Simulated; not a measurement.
Crystal: B2W.

```
CELL_PARAMETERS angstrom
3.02000 0.00000 0.00000
-1.51000 2.61540 0.00000
0.00000 0.00000 3.05000
ATOMIC_POSITIONS crystal
W 0.00000 0.00000 0.00000
B 0.66667 0.33333 0.50000
B 0.33333 0.66667 0.50000
```

Program: an electronic-structure code. Alike in all runs: task band structure; potentials or basis built-in PAW; cell as given; smearing fermi-dirac 0.05 eV.

**Question.** Order these runs on this cell by their pressure, lowest first.
A. level r2SCAN; spin SOC, no magnetisation; k mesh 7 × 7 × 7; cutoff (eV) 500
B. level BLYP; spin off; k mesh 10 × 10 × 9; cutoff (eV) 420
C. level LDA; spin SOC, no magnetisation; k mesh 7 × 7 × 7; cutoff (eV) 420
D. level PBEsol; spin SOC, no magnetisation; k mesh 7 × 7 × 7; cutoff (eV) 420

**Answer.** C (21.4 GPa), D (28.8 GPa), A (31.7 GPa), B (48.9 GPa).

Caveats: the PAW data sets come from PBE, with cores solved anew for the run's functional, which leaves a small shift of forces and pressure; the pressure on the cell as given is tens of GPa (some runs); so large a pressure means that the cell lies far from this level's equilibrium, or that cutoff or potentials fall short (some runs); the potentials were made for another functional, which shifts forces and pressure (some runs).

Not every run made on this cell is shown here.

Wall time of the runs with 3 atoms in the input: BLYP band structure, 2.3 s; LDA band structure with spin-orbit coupling, 11 s; PBEsol band structure with spin-orbit coupling, 13 s; r2SCAN band structure with spin-orbit coupling, 22 s. They ran on one thread of Intel Xeon at 2.3 GHz. The times give a sense of scale, and aren't a controlled comparison. The hosts were shared with other jobs. The program was a development build.
